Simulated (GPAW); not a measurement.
# Cu (Fm-3m) in GPAW: further runs, part 2 of 2

GPAW 26.7.0.

## Step 3: Equation of state, PBE

File run.py:

```python
from ase.eos import EquationOfState
from ase.io import Trajectory, read
from ase.units import GPa
from gpaw import GPAW, PW

atoms = read('POSCAR')

traj = Trajectory('eos.traj', 'w')
volumes, energies = [], []
for x in [0.94, 0.96, 0.98, 1.0, 1.02, 1.04, 1.06]:
    a = atoms.copy()
    a.set_cell(atoms.cell * x**(1 / 3), scale_atoms=True)
    calc = GPAW(mode=PW(600),
                xc='PBE',
                kpts={'size': (13, 13, 13), 'gamma': True},
                occupations={'name': 'fermi-dirac', 'width': 0.05},
                nbands=14,
                convergence={'density': 1e-05, 'energy': 1e-05},
                maxiter=150,
                txt=f'eos-{x:.2f}.txt')
    a.calc = calc
    energies.append(a.get_potential_energy(force_consistent=True))
    volumes.append(a.get_volume())
    p = -a.get_stress()[:3].mean() / GPa
    calc.write(f'eos-{x:.2f}.gpw')
    traj.write(a)
    print(f'{x:.2f} {volumes[-1]:10.4f} A^3 {energies[-1]:14.6f} eV {p:9.3f} GPa', flush=True)

v0, e0, B = EquationOfState(volumes, energies, eos='birchmurnaghan').fit()
print(f'V0 = {v0:.4f} A^3, E0 = {e0:.6f} eV, B0 = {B / GPa:.2f} GPa')
```

File POSCAR:

```
Cu
1.0
    0.0000000000      1.8075000000      1.8075000000
    1.8075000000      0.0000000000      1.8075000000
    1.8075000000      1.8075000000      0.0000000000
Cu
1
Direct
    0.0000000000      0.0000000000      0.0000000000
```

Potentials or basis: GPAW PAW data sets (gpaw-data 1.2.1), pw.

Launch:

```bash
OMP_NUM_THREADS=1 python run.py
```

The log of the run:

```text
__  _  _
 | _ |_)|_||  |
 |__||  | ||/\| - 26.7.0

Input parameters:
  mode=PW(ecut=600.0),
  convergence={'density': 1e-05, 'energy': 1e-05},
  kpts=MonkhorstPack(size=(13, 13, 13), gamma=True),
  maxiter=150,
  nbands=14,
  occupations=Occupations(name='fermi-dirac', width=0.05),
  xc=XC(name='PBE')

Diagonalizing LCAO Hamiltonian
Converting LCAO to pw mode

       Cu

Atoms  # Å, Bohr magnetons
|   | symbol |        x |        y |        z |    initial magnetic moments |
|---|--------|----------|----------|----------|-----------------------------|
| 0 |     Cu | 0.000000 | 0.000000 | 0.000000 | ( 0.0000,  0.0000,  0.0000) |

Unit cell  # Å
| periodic |        x |        y |        z |  lengths |    angles |
|----------|----------|----------|----------|----------|-----------|
|      yes | 0.000000 | 1.770602 | 1.770602 | 2.504009 | 60.000000 |
|      yes | 1.770602 | 0.000000 | 1.770602 | 2.504009 | 60.000000 |
|      yes | 1.770602 | 1.770602 | 0.000000 | 2.504009 | 60.000000 |

Number of symmetries: 48
Symmetry operations  # r_c * U_cc + t_c -> r_c
|    | kind |            matrix            |
|----|------|------------------------------|
|  0 |  σ   |  1, 0, 0,  1, 0,-1,  1,-1, 0 |
|  1 |  C2  |  1, 0, 0,  1,-1, 0,  1, 0,-1 |
|  2 |  E   |  1, 0, 0,  0, 1, 0,  0, 0, 1 |
|  3 |  σ   |  1, 0, 0,  0, 0, 1,  0, 1, 0 |
|  4 |  C4  |  1, 0,-1,  1, 0, 0,  1,-1, 0 |
|  5 |  S6  |  1, 0,-1,  1,-1, 0,  1, 0, 0 |
|  6 |  σ   |  1, 0,-1,  0, 1,-1,  0, 0,-1 |
|  7 |  C3  |  1, 0,-1,  0, 0,-1,  0, 1,-1 |
|  8 |  S6  |  1,-1, 0,  1, 0, 0,  1, 0,-1 |
|  9 |  C4  |  1,-1, 0,  1, 0,-1,  1, 0, 0 |
| 10 |  C3  |  1,-1, 0,  0,-1, 1,  0,-1, 0 |
| 11 |  σ   |  1,-1, 0,  0,-1, 0,  0,-1, 1 |
| 12 |  σ   |  0, 1, 0,  1, 0, 0,  0, 0, 1 |
| 13 |  C4  |  0, 1, 0,  0, 1,-1, -1, 1, 0 |
| 14 |  C3  |  0, 1, 0,  0, 0, 1,  1, 0, 0 |
| 15 |  S6  |  0, 1, 0, -1, 1, 0,  0, 1,-1 |
| 16 |  C2  |  0, 1,-1,  1, 0,-1,  0, 0,-1 |
| 17 |  σ   |  0, 1,-1,  0, 1, 0, -1, 1, 0 |
| 18 |  S4  |  0, 1,-1,  0, 0,-1,  1, 0,-1 |
| 19 |  C4  |  0, 1,-1, -1, 1, 0,  0, 1, 0 |
| 20 |  C3  |  0, 0, 1,  1, 0, 0,  0, 1, 0 |
| 21 |  σ   |  0, 0, 1,  0, 1, 0,  1, 0, 0 |
| 22 |  S6  |  0, 0, 1,  0,-1, 1, -1, 0, 1 |
| 23 |  C4  |  0, 0, 1, -1, 0, 1,  0,-1, 1 |
| 24 |  S4  |  0, 0,-1,  1, 0,-1,  0, 1,-1 |
| 25 |  C3  |  0, 0,-1,  0, 1,-1,  1, 0,-1 |
| 26 |  C2  |  0, 0,-1,  0,-1, 0, -1, 0, 0 |
| 27 |  S6  |  0, 0,-1, -1, 0, 0,  0,-1, 0 |
| 28 |  S4  |  0,-1, 1,  1,-1, 0,  0,-1, 0 |
| 29 |  C4  |  0,-1, 1,  0, 0, 1, -1, 0, 1 |
| 30 |  C2  |  0,-1, 1,  0,-1, 0,  1,-1, 0 |
| 31 |  σ   |  0,-1, 1, -1, 0, 1,  0, 0, 1 |
[... 76 lines left out ...]
      core: 2.43  # [Å]
    projectors
    | kind |    occ | energy [eV] | rcut [Å] |
    |------|--------|-------------|----------|
    |   4s |  1.000 |      -4.609 |    1.164 |
    |   4p |  0.000 |      -0.698 |    1.164 |
    |   3d | 10.000 |      -5.039 |    1.058 |
    |    s |        |      22.603 |    1.164 |
    |    p |        |      26.513 |    1.164 |
    |    d |        |      22.172 |    1.058 |

    Using partial waves for Cu as LCAO basis

Reference energy: -45021.451841  # eV

eigensolver:
  PPCG
  Converge bands: occupied
  niter=2

density mixing:
  MSR1-Mixer
  Pratt-step length: 0.05
  Maximum mixing coefficient: 0.75
  Old densities: 10
  SVD Regularization: 0.005
  Good broyden scale: 1.0
  Trust region scale: 1.0
  Backstep threshold: 4.0
  History deletion threshold: 6.0
  Fourier metric: weight=20.0, sigma=0.015

occupation numbers:
  Fermi-Dirac:
    width: 0.0500  # eV

poisson solver:
  ecut: 4800.0  # eV

xc functional:
  name: PBE with 2 nearest neighbor stencil

convergence criteria:
- Maximum integral of absolute [dens]ity change: 1e-05 electrons / valence electron
- Maximum [total energy] change in last 3 cyles: 1e-05 eV / valence electron
- Maximum integral of absolute [eigenst]ate change: 4e-08 eV^2 / valence electron
maximum number of iterations: 150

SCF iterations
|iter     | |      energy | eigst |  dens |
|---------|-|-------------|-------|-------|
|iter:   1| |   -4.618108 | -0.42 |       |
|iter:   2| |   -4.249698 | -3.00 | -0.89 |
|iter:   3| |   -3.653387 | -1.94 | -0.99 |
|iter:   4| |   -3.642488 | -3.94 | -1.82 |
|iter:   5| |   -3.634982 | -3.40 | -1.96 |
|iter:   6| |   -3.634990 | -6.45 | -3.54 |
|iter:   7| |   -3.634985c| -6.08 | -3.48 |
|iter:   8| |   -3.634985c| -8.71c| -4.42 |
|iter:   9| |   -3.634985c| -8.21c| -5.05c|

Converged in 9 steps
Energy contributions relative to reference atoms: (reference = -45021.451841)

Energy contributions:
  Kinetic:          -9.841364
  Coulomb:           7.698187
  Zero:              0.057826
  External:          0.000000
  Xc:               -1.548273
  Entropy:          -0.002721
  Spinorbit:         0.000000
  ----------------------------
  Free energy:      -3.636345
  Extrapolated:     -3.634985

dipole moment: (-7.734857, -7.734857, -7.734857)  # |e|*Ang

Fermi level: 9.066
Eigenvalues  # (at kpt = [0.000, 0.000, 0.000])
| band index |      eig [eV] | occ [0-2] |
|------------|---------------|-----------|
|          0 |        -0.988 |     2.000 |
|          1 |         5.653 |     2.000 |
|          2 |         5.653 |     2.000 |
|          3 |         5.653 |     2.000 |
|          4 |         6.555 |     2.000 |
|          5 |         6.555 |     2.000 |
|          6 |        32.426 |     0.000 |
|          7 |        35.309 |     0.000 |
|          8 |        35.309 |     0.000 |
|          9 |        35.309 |     0.000 |
|         10 |        37.553 |     0.000 |
|         11 |        37.553 |     0.000 |
|         12 |        37.553 |     0.000 |
|         13 |        41.406 |     0.000 |

No gap
No difference between direct/indirect transitions

Stress tensor  # eV/Ang^3
|         x |         y |         z |
|-----------|-----------|-----------|
| -0.088489 |  0.000000 |  0.000000 |
|  0.000000 | -0.088489 | -0.000000 |
|  0.000000 | -0.000000 | -0.088489 |

# Writing to eos-0.94.gpw (mode='')
```

stdout:

```text
0.94    11.1018 A^3      -3.636345 eV    14.178 GPa
0.96    11.3380 A^3      -3.654503 eV    10.019 GPa
0.98    11.5742 A^3      -3.666858 eV     6.332 GPa
1.00    11.8104 A^3      -3.674057 eV     3.063 GPa
1.02    12.0466 A^3      -3.676719 eV     0.155 GPa
1.04    12.2828 A^3      -3.675326 eV    -2.425 GPa
1.06    12.5190 A^3      -3.670337 eV    -4.716 GPa
V0 = 12.0789 A^3, E0 = -3.676754 eV, B0 = 137.88 GPa
```

eos-0.96.txt:

```text
SCF iterations
|iter     | |      energy | eigst |  dens |
|---------|-|-------------|-------|-------|
|iter:   1| |   -4.628628 | -0.44 |       |
|iter:   2| |   -4.258224 | -2.99 | -0.89 |
|iter:   3| |   -3.671124 | -1.94 | -0.99 |
|iter:   4| |   -3.660566 | -4.01 | -1.81 |
|iter:   5| |   -3.653143 | -3.45 | -1.96 |
[... 36 lines left out ...]
|         10 |        36.909 |     0.000 |
|         11 |        36.909 |     0.000 |
|         12 |        36.909 |     0.000 |
|         13 |        40.761 |     0.000 |

No gap
No difference between direct/indirect transitions

Stress tensor  # eV/Ang^3
|         x |         y |         z |
|-----------|-----------|-----------|
| -0.062536 | -0.000000 |  0.000000 |
| -0.000000 | -0.062536 | -0.000000 |
|  0.000000 | -0.000000 | -0.062536 |

# Writing to eos-0.96.gpw (mode='')
```

Hardware: 1 thread of Arm Neoverse V1, shared host.

Results:

| Item | Value |
| --- | --- |
| Equilibrium volume | 12.08 Å³/atom |
| Bulk modulus | 138 GPa |
| Pressure derivative of the bulk modulus | 5.1 |

Energy against volume, from the lowest point:
```tsv
volume (Å³/atom)	energy (meV/atom)
11.102	40.37
11.338	22.22
11.574	9.86
11.810	2.66
12.047	0.00
12.283	1.39
12.519	6.38
```

Caveat: with these Cu and Au data sets, volumes or pressures lay over 1.5 % or 2 GPa off other programs in two to four cells of ten. Zero-point motion and thermal expansion aren't in these numbers.

## Step 4: Band structure, M06-L

File run.py:

```python
from ase.dft.bandgap import bandgap
from ase.io import write
from ase.spacegroup import crystal
from ase.units import GPa
from gpaw import GPAW, PW

# Cu 4a
atoms = crystal(['Cu'],
                basis=[[0.0, 0.0, 0.0]],
                spacegroup=225, setting=1,  # Fm-3m
                cellpar=[3.615, 3.615, 3.615, 90.0, 90.0, 90.0],
                primitive_cell=True)

calc = GPAW(mode=PW(600),
            xc='M06-L',
            kpts={'size': (13, 13, 13), 'gamma': True},
            occupations={'name': 'fermi-dirac', 'width': 0.05},
            nbands=14,
            convergence={'density': 1e-05, 'energy': 1e-05},
            maxiter=150,
            txt='gpaw.txt')
atoms.calc = calc
energy = atoms.get_potential_energy()
forces = atoms.get_forces()
stress = atoms.get_stress()
calc.write('gs.gpw')
write('result.traj', atoms)
print(f'Energy: {energy:.6f} eV')
print('Forces (eV/A):')
print(forces.round(4))
print('Stress (GPa):', (stress / GPa).round(3))
print('Fermi level:', round(calc.get_fermi_level(), 4), 'eV')
print(f'Gap: {bandgap(calc)[0]:.4f} eV, direct: {bandgap(calc, direct=True)[0]:.4f} eV')

path = atoms.cell.bandpath('GXWKGLUWLK,UX', npoints=100, eps=1e-4)
bs_calc = calc.fixed_density(kpts=path, symmetry='off', nbands=21,
                             convergence={'bands': 'CBM+6.0', 'eigenstates': 1e-6}, txt='bands.txt')
bs = bs_calc.band_structure()
bs.write('bs.json')
print(f'Gap on the path: {bandgap(bs_calc)[0]:.4f} eV')
```

Potentials or basis: GPAW PAW data sets (gpaw-data 1.2.1), pw.

Launch:

```bash
OMP_NUM_THREADS=1 python run.py
```

gpaw.txt:

```text
__  _  _
 | _ |_)|_||  |
 |__||  | ||/\| - 26.7.0

Input parameters:
  mode=PW(ecut=600.0),
  convergence={'density': 1e-05, 'energy': 1e-05},
  kpts=MonkhorstPack(size=(13, 13, 13), gamma=True),
  maxiter=150,
  nbands=14,
  occupations=Occupations(name='fermi-dirac', width=0.05),
  xc=XC(name='M06-L')

Diagonalizing LCAO Hamiltonian
Converting LCAO to pw mode

       Cu

Atoms  # Å, Bohr magnetons
|   | symbol |        x |        y |        z |    initial magnetic moments |
|---|--------|----------|----------|----------|-----------------------------|
| 0 |     Cu | 0.000000 | 0.000000 | 0.000000 | ( 0.0000,  0.0000,  0.0000) |

Unit cell  # Å
| periodic |        x |        y |        z |  lengths |    angles |
|----------|----------|----------|----------|----------|-----------|
|      yes | 0.000000 | 1.807500 | 1.807500 | 2.556191 | 60.000000 |
|      yes | 1.807500 | 0.000000 | 1.807500 | 2.556191 | 60.000000 |
|      yes | 1.807500 | 1.807500 | 0.000000 | 2.556191 | 60.000000 |

Number of symmetries: 48
Symmetry operations  # r_c * U_cc + t_c -> r_c
|    | kind |            matrix            |
|----|------|------------------------------|
|  0 |  σ   |  1, 0, 0,  1, 0,-1,  1,-1, 0 |
|  1 |  C2  |  1, 0, 0,  1,-1, 0,  1, 0,-1 |
|  2 |  E   |  1, 0, 0,  0, 1, 0,  0, 0, 1 |
|  3 |  σ   |  1, 0, 0,  0, 0, 1,  0, 1, 0 |
|  4 |  C4  |  1, 0,-1,  1, 0, 0,  1,-1, 0 |
|  5 |  S6  |  1, 0,-1,  1,-1, 0,  1, 0, 0 |
|  6 |  σ   |  1, 0,-1,  0, 1,-1,  0, 0,-1 |
|  7 |  C3  |  1, 0,-1,  0, 0,-1,  0, 1,-1 |
|  8 |  S6  |  1,-1, 0,  1, 0, 0,  1, 0,-1 |
|  9 |  C4  |  1,-1, 0,  1, 0,-1,  1, 0, 0 |
| 10 |  C3  |  1,-1, 0,  0,-1, 1,  0,-1, 0 |
| 11 |  σ   |  1,-1, 0,  0,-1, 0,  0,-1, 1 |
| 12 |  σ   |  0, 1, 0,  1, 0, 0,  0, 0, 1 |
| 13 |  C4  |  0, 1, 0,  0, 1,-1, -1, 1, 0 |
| 14 |  C3  |  0, 1, 0,  0, 0, 1,  1, 0, 0 |
| 15 |  S6  |  0, 1, 0, -1, 1, 0,  0, 1,-1 |
| 16 |  C2  |  0, 1,-1,  1, 0,-1,  0, 0,-1 |
| 17 |  σ   |  0, 1,-1,  0, 1, 0, -1, 1, 0 |
| 18 |  S4  |  0, 1,-1,  0, 0,-1,  1, 0,-1 |
| 19 |  C4  |  0, 1,-1, -1, 1, 0,  0, 1, 0 |
| 20 |  C3  |  0, 0, 1,  1, 0, 0,  0, 1, 0 |
| 21 |  σ   |  0, 0, 1,  0, 1, 0,  1, 0, 0 |
| 22 |  S6  |  0, 0, 1,  0,-1, 1, -1, 0, 1 |
| 23 |  C4  |  0, 0, 1, -1, 0, 1,  0,-1, 1 |
| 24 |  S4  |  0, 0,-1,  1, 0,-1,  0, 1,-1 |
| 25 |  C3  |  0, 0,-1,  0, 1,-1,  1, 0,-1 |
| 26 |  C2  |  0, 0,-1,  0,-1, 0, -1, 0, 0 |
| 27 |  S6  |  0, 0,-1, -1, 0, 0,  0,-1, 0 |
| 28 |  S4  |  0,-1, 1,  1,-1, 0,  0,-1, 0 |
| 29 |  C4  |  0,-1, 1,  0, 0, 1, -1, 0, 1 |
| 30 |  C2  |  0,-1, 1,  0,-1, 0,  1,-1, 0 |
| 31 |  σ   |  0,-1, 1, -1, 0, 1,  0, 0, 1 |
| 32 |  C3  |  0,-1, 0,  1,-1, 0,  0,-1, 1 |
| 33 |  S6  |  0,-1, 0,  0, 0,-1, -1, 0, 0 |
| 34 |  S4  |  0,-1, 0,  0,-1, 1,  1,-1, 0 |
| 35 |  C2  |  0,-1, 0, -1, 0, 0,  0, 0,-1 |
| 36 |  C2  | -1, 1, 0,  0, 1, 0,  0, 1,-1 |
| 37 |  S6  | -1, 1, 0,  0, 1,-1,  0, 1, 0 |
| 38 |  S4  | -1, 1, 0, -1, 0, 1, -1, 0, 0 |
| 39 |  C3  | -1, 1, 0, -1, 0, 0, -1, 0, 1 |
| 40 |  S6  | -1, 0, 1,  0, 0, 1,  0,-1, 1 |
| 41 |  C2  | -1, 0, 1,  0,-1, 1,  0, 0, 1 |
| 42 |  C3  | -1, 0, 1, -1, 1, 0, -1, 0, 0 |
| 43 |  S4  | -1, 0, 1, -1, 0, 0, -1, 1, 0 |
| 44 |  C2  | -1, 0, 0,  0, 0,-1,  0,-1, 0 |
| 45 |  i   | -1, 0, 0,  0,-1, 0,  0, 0,-1 |
| 46 |  σ   | -1, 0, 0, -1, 1, 0, -1, 0, 1 |
| 47 |  C2  | -1, 0, 0, -1, 0, 1, -1, 1, 0 |

BZ-sampling:
  Number of BZ points: 2197
  Number of IBZ points: 84

  Monkhorst-Pack size: [13, 13, 13]
  Monkhorst-Pack shift: [0, 0, 0]

K-points  # in reciprocal-cell coordinates
|     |                                coordinates |     weight |
|-----|--------------------------------------------|------------|
|   0 | (  0.00000000,   0.00000000,   0.00000000) | 0.00045517 |
|   1 | (  0.07692308,   0.07692308,   0.00000000) | 0.00273100 |
|   2 | (  0.07692308,   0.07692308,   0.07692308) | 0.00364133 |
|   3 | (  0.15384615,   0.07692308,   0.07692308) | 0.00546199 |
|   4 | (  0.15384615,   0.15384615,   0.00000000) | 0.00273100 |
|   5 | (  0.15384615,   0.15384615,   0.07692308) | 0.01092399 |
|   6 | (  0.15384615,   0.15384615,   0.15384615) | 0.00364133 |
|   7 | (  0.23076923,   0.15384615,   0.07692308) | 0.01092399 |
|   8 | (  0.23076923,   0.15384615,   0.15384615) | 0.01092399 |
|   9 | (  0.23076923,   0.23076923,   0.00000000) | 0.00273100 |
| ... |                                            |            |
|  83 | (  0.46153846,   0.46153846,   0.46153846) | 0.00364133 |

Plane wave coefficients: 411
Cutoff: 600.0 eV

Spin-components: 1 (collinear spins)
Bands:           14
Projectors:      6
Spin-degeneracy: 2
Datatype:        complex128

Parallelization:
  kpt:    1
  domain: 1
  band:   1

Density:
  Valence electrons: 11.0
  Components: 1
  Grid points: [15 15 15]
  Charge: 0.0  # |e|

Potential:
  Grid points: [15 15 15]

species:
  Cu:
    name:    Copper
    Z:       29.0
    valence: 11
    core:    18
    charge:  0.0  # [|e|]
    compensation charges:
      type: gauss
      rc: 0.33  # [Å]
      lmax: 2
    cutoffs:
      filter: 2.06  # [Å]
      core: 2.43  # [Å]
    projectors
    | kind |    occ | energy [eV] | rcut [Å] |
    |------|--------|-------------|----------|
    |   4s |  1.000 |      -4.609 |    1.164 |
    |   4p |  0.000 |      -0.698 |    1.164 |
    |   3d | 10.000 |      -5.039 |    1.058 |
    |    s |        |      22.603 |    1.164 |
    |    p |        |      26.513 |    1.164 |
    |    d |        |      22.172 |    1.058 |

    Using partial waves for Cu as LCAO basis

Reference energy: -45021.451841  # eV

eigensolver:
  PPCG
  Converge bands: occupied
  niter=2

density mixing:
  MSR1-Mixer
  Pratt-step length: 0.05
  Maximum mixing coefficient: 0.75
  Old densities: 10
  SVD Regularization: 0.005
  Good broyden scale: 1.0
  Trust region scale: 1.0
  Backstep threshold: 4.0
  History deletion threshold: 6.0
  Fourier metric: weight=20.0, sigma=0.015

occupation numbers:
  Fermi-Dirac:
    width: 0.0500  # eV

poisson solver:
  ecut: 4800.0  # eV

xc functional:
  name: M06-L with 2 nearest neighbor stencil

convergence criteria:
- Maximum integral of absolute [dens]ity change: 1e-05 electrons / valence electron
- Maximum [total energy] change in last 3 cyles: 1e-05 eV / valence electron
- Maximum integral of absolute [eigenst]ate change: 4e-08 eV^2 / valence electron
maximum number of iterations: 150

SCF iterations
|iter     | |      energy | eigst |  dens |
|---------|-|-------------|-------|-------|
|iter:   1| | -193.396466 | +3.39 |       |
|iter:   2| |   41.108513 | +1.89 | +0.05 |
|iter:   3| |   -8.265531 | +0.47 | -0.72 |
|iter:   4| |   -8.096621 | -2.06 | -1.06 |
|iter:   5| |   -7.917637 | -2.49 | -1.15 |
|iter:   6| |   -8.044318 | -2.56 | -1.37 |
|iter:   7| |   -8.184479 | -3.25 | -1.65 |
|iter:   8| |   -8.357209 | -2.17 | -1.59 |
|iter:   9| |   -8.468975 | -1.73 | -1.63 |
|iter:  10| |   -8.467956 | -4.06 | -2.22 |
|iter:  11| |   -8.470997 | -3.56 | -2.06 |
|iter:  12| |   -8.468519 | -3.32 | -2.01 |
|iter:  13| |   -8.468345 | -3.49 | -2.44 |
|iter:  14| |   -8.468955 | -4.53 | -2.96 |
|iter:  15| |   -8.468473 | -4.14 | -2.79 |
|iter:  16| |   -8.468501 | -5.21 | -3.36 |
|iter:  17| |   -8.468503c| -6.47 | -3.99 |
|iter:  18| |   -8.468503c| -6.91 | -4.19 |
|iter:  19| |   -8.468503c| -7.71c| -4.77 |
|iter:  20| |   -8.468503c| -8.26c| -5.82c|

Converged in 20 steps
Energy contributions relative to reference atoms: (reference = -45021.451841)

Energy contributions:
  Kinetic:           2.235076
  Coulomb:          -3.617344
  Zero:              0.169337
  External:          0.000000
  Xc:               -7.254135
  Entropy:          -0.002876
  Spinorbit:         0.000000
  ----------------------------
  Free energy:      -8.469941
  Extrapolated:     -8.468503

dipole moment: (-7.798568, -7.798568, -7.798568)  # |e|*Ang

Fermi level: 8.152
Eigenvalues  # (at kpt = [0.000, 0.000, 0.000])
| band index |      eig [eV] | occ [0-2] |
|------------|---------------|-----------|
|          0 |        -1.292 |     2.000 |
|          1 |         4.865 |     2.000 |
|          2 |         4.865 |     2.000 |
|          3 |         4.865 |     2.000 |
|          4 |         5.653 |     2.000 |
|          5 |         5.653 |     2.000 |
|          6 |        30.445 |     0.000 |
|          7 |        33.435 |     0.000 |
|          8 |        33.435 |     0.000 |
|          9 |        33.435 |     0.000 |
|         10 |        35.717 |     0.000 |
|         11 |        35.717 |     0.000 |
|         12 |        35.717 |     0.000 |
|         13 |        38.137 |     0.000 |

No gap
No difference between direct/indirect transitions

Forces  # eV/Ang
|       x |       y |        z |
|---------|---------|----------|
| 0.00000 | 0.00000 | -0.00000 |  # Cu   0

Stress tensor  # eV/Ang^3
|         x |         y |         z |
|-----------|-----------|-----------|
|  0.022534 |  0.000000 | -0.000000 |
|  0.000000 |  0.022534 | -0.000000 |
| -0.000000 | -0.000000 |  0.022534 |

# Writing to gs.gpw (mode='')
```

What came out:

| Item | Value |
| --- | --- |
| Free energy | -8.4699 eV |
| Pressure | -3.6 GPa |
| Band gap along the path | none (metal or under the smearing width) |

Levels at the corners of the path, in eV from the Fermi level:
```tsv
point	band 2	band 3	band 4	band 5	band 6	band 7
Γ	-3.29	-3.29	-3.29	-2.50	-2.50	22.29
X	-4.66	-1.95	-1.76	-1.76	1.43	7.01
W	-3.78	-3.78	-2.54	-1.76	6.14	6.14
K	-4.31	-3.01	-2.37	-1.95	4.26	5.59
Γ	-3.29	-3.29	-3.29	-2.50	-2.50	22.29
L	-3.34	-3.34	-1.91	-1.91	-1.21	3.76
U	-4.31	-3.01	-2.37	-1.95	4.26	5.59
W	-3.78	-3.78	-2.54	-1.76	6.14	6.14
L	-3.34	-3.34	-1.91	-1.91	-1.21	3.76
K	-4.31	-3.01	-2.37	-1.95	4.26	5.59
U	-4.31	-3.01	-2.37	-1.95	4.26	5.59
X	-4.66	-1.95	-1.76	-1.76	1.43	7.01
```

Caveat: with these Cu and Au data sets, volumes or pressures lay over 1.5 % or 2 GPa off other programs in two to four cells of ten; the PAW data sets were made with another functional, which shifts forces and pressure a little.

## Step 5: Summary

| task | level | band path | band points | V0 of scaled cells (Å³/atom) | B0 (GPa) |
| --- | --- | --- | --- | --- | --- |
| equation of state | PBE+D3(BJ) | - | - | 11.43 | 164 |
| equation of state | PBE | - | - | 12.08 | 138 |
| band structure | M06-L | GXWKGLUWLK,UX | 100 | - | - |

Alike in all rows: potentials or basis GPAW PAW data sets (gpaw-data 1.2.1), pw; no spin polarisation; cell as given; k mesh 13 × 13 × 13; cutoff (eV) 600; smearing fermi-dirac 0.05 eV.

Caveats: with these Cu and Au data sets, volumes or pressures lay over 1.5 % or 2 GPa off other programs in two to four cells of ten; the PAW data sets were made with another functional, which shifts forces and pressure a little (some runs).

Total energies depend on the potentials used, so only differences within one code and one set of settings carry meaning.
